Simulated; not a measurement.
# SrHg: the change of pressure with volume scale

All results are calculated. Periodic Kohn-Sham DFT of a crystal at fixed atoms, scaled to volume_scale times the given cell; pressure positive in compression, energy less spherical unpolarised free atoms, largest_vzz the field gradient of largest size among the nuclei.

The cell before it is scaled or strained (space group Pm-3m, No. 221):
```
SrHg
1.0
      3.9550     0.0000     0.0000
      0.0000     3.9550     0.0000
      0.0000     0.0000     3.9550
Sr Hg
1 1
Direct
  0.50000 0.50000 0.50000
  0.00000 0.00000 0.00000
```

Settings of every row: method frozen-core PAW; functional PBE; relativity scalar; k mesh 8x8x8; filling fermi-dirac; smearing width 0.08 eV; wave cutoff 420 eV; paw set soft_2.

Atom start moment: 0 on all atoms.

Limits: no spin-orbit coupling on heavy atoms.

```
row  volume scale  V (Å³/atom)  pressure (GPa)
  1        0.9405       29.092           3.711
  2          0.97       30.004               ?
  3             1       30.932           1.314
  4          1.03        31.86           0.383
  5          1.06       32.788          -0.399
```

Question: what pressure should row 2 give?

Worked fit of pressure. Take u = (V_r/V)^(2/3) − 1 with V_r = 31.396 Å³ an atom, which is twice the finite (Eulerian) strain; such expansions in the strain, on which the Birch-Murnaghan equation of state is built, carry the rest volume and the bulk modulus. The shown rows have u = 0.05212, 0.00998, -0.00973, -0.02851. Least squares give pressure = 0.8275 + 47.353 × u + 152.88 × u² GPa; a straight line predicts inner rows, each left out in turn, worse (root mean square 0.15 against 0.0037 GPa). The rows lie off it by 0.000, -0.001, 0.002, -0.001. The pressure vanishes at u = -0.0186, or V = 32.29 Å³ an atom, and there the bulk modulus at fixed shape and fractions is B = −V dP/dV = (2/3)(1 + u) dP/du = 27.3 GPa. The withheld row has u = 0.03069, so the fit gives 0.8275 + 47.353 × (0.03069) + 152.88 × (0.03069)² = 2.425 GPa.

The calculation gave 2.419 GPa. The fit lies 0.006 GPa (0.15 % of the column's range) above it; its largest miss of a shown row is 0.002 GPa.

Timing: 5 timed runs behind this (inputs of 2 atoms) took 3 to 10 s of wall time each (median 3 s), on one thread (processor not recorded). The program was a development build.
